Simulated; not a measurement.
TePd under changes of volume

One of the cells (21.171 Å³/atom); the others are scaled copies at fixed shape and fractional positions:

```
Te Pd
1.0
     4.15210    0.00000    0.00000
    -2.07605    3.59582    0.00000
     0.00000    0.00000    5.67190
Te Pd
2 2
Cartesian
  2.0761 1.1986 4.2539
  0.0000 2.3972 1.4180
  0.0000 0.0000 2.8359
  0.0000 0.0000 0.0000
```

* Program: an electronic-structure code
* Functional: r2SCAN
* Potentials or basis: built-in PAW
* Cutoff: 500 eV (not typed: the program's choice for these potentials)
* k mesh: 7 × 7 × 5
* Occupations: fermi-dirac, width 0.05 eV
* Spin: no spin polarisation

```tsv
volume (Å³/atom)	energy over the lowest point (meV/atom)	pressure (GPa)
19.900	?	?
20.324	34.98	8.5
20.747	16.39	5.6
21.171	5.02	3.1
21.594	0.00	0.8
22.018	0.65	-1.2
22.441	6.33	-3.0
```

**Question.** What does the run at 19.900 Å³/atom give?

**Answer.** Energy over the lowest point 61.65 meV/atom; pressure 11.7 GPa.

Worked out: A Birch-Murnaghan fit of order 3 (a polynomial in V^(-2/3)) to the other rows has its minimum at 21.75 Å³/atom with B0 = V·E''(V) = 105 GPa and B' = 5.2 at fixed shape and positions, which overstates the stiffness. It gives 61.72 meV/atom at 19.900 Å³/atom, against the run's 61.65, and -dE/dV = 11.8 GPa, against 11.7.

Energies are extrapolated to zero smearing.

Caveats: the PAW data sets come from PBE, with cores solved anew for the run's functional, which leaves a small shift of forces and pressure.

Timing: 6 timed runs behind this (r2SCAN single point; inputs of 4 atoms) needed 7.7 to 11 s of wall time each (median 8.6 s), on one thread of Intel Xeon at 2.3 GHz. Launch command: `dft run input.yaml --threads 1 --pin off --max-ram 3584MiB --backend cpu --events-out ev --progress --plain --runs-dir out`. The hosts were shared, so the times are rough. The program was a development build.
